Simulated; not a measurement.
AlHO2: O-17 NMR of the central transition

Cell: a COD entry, ions relaxed with PBE at fixed cell.

Space group Pnma (No. 62); a = 9.3400, b = 2.8200, c = 4.3350 Å.

```csv
site,Wyckoff,site symmetry,x,y,z
Al,4c,.m.,0.8582,0.2500,0.0489
H,4c,.m.,0.0943,0.2500,0.4205
O9,4c,.m.,0.1960,0.2500,0.6994
O13,4c,.m.,0.0550,0.2500,0.2004
```

One atom of each set is listed.

Computed with an electronic-structure code: DFT, PBE, plane waves and PAW, scalar-relativistic, 420 eV cutoff, Γ-centred 3×8×5 k-points, Fermi–Dirac smearing 0.02 eV.

O-17 has I = 5/2 and Q = -25.58 mb (Pyykkö 2018); at 11.7 T its Larmor frequency is ν₀ = 67.6 MHz. Only the quadrupole interaction is simulated: positions count from each site's isotropic chemical shift, and J coupling is left out, as are shift anisotropy and dipolar coupling, which fast spinning averages.

Simulated pattern of one O site (fast magic-angle spinning, Gaussian broadening 0.2 kHz):

```tsv
offset (kHz)	height
-4.796	0
-4.600	4
-4.404	7
-4.208	7
-4.013	7
-3.817	7
-3.621	8
-3.425	8
-3.229	10
-3.033	36
-2.837	81
-2.642	76
-2.446	58
-2.250	51
-2.054	49
-1.858	48
-1.662	50
-1.466	52
-1.271	58
-1.075	71
-0.879	100
-0.683	89
-0.487	29
-0.291	1
```

**Question.** Which |C_Q| and η does the pattern imply?

**Answer.** The pattern spans 4.11 kHz before broadening and its centre of gravity is at -1.85 kHz, which fixes P_Q; the places of the horns and steps fix η. That gives P_Q = 4.57 MHz, |C_Q| = 4.56 MHz and η = 0.11, the values that the calculation gives site O13 (1 H at 1.02 Å, 3 Al at 1.95 Å; also 1 Al at 3.03 Å). The other sites have |C_Q| = 1.53 MHz. The sign of C_Q can't be read from the pattern.

At O13 V_zz points along its shortest bond, to H (within 3°).

At this cell the PBE pressure is 10 GPa, so with PBE the cell would grow if it were relaxed. The entry's cell may itself be off. The entry's hydrogen positions were far off; the other atoms hardly move on relaxation.

Run time: the run behind this (16 atoms in its input) needed 29 s of wall time on one thread of Intel Xeon 6975P-C (Granite Rapids). Launch command: `dft run input.yaml --threads 1 --pin off --max-ram 2560MiB --backend cpu --events-out ev --progress --plain --runs-dir out`. The host was shared, and the program was a development build.
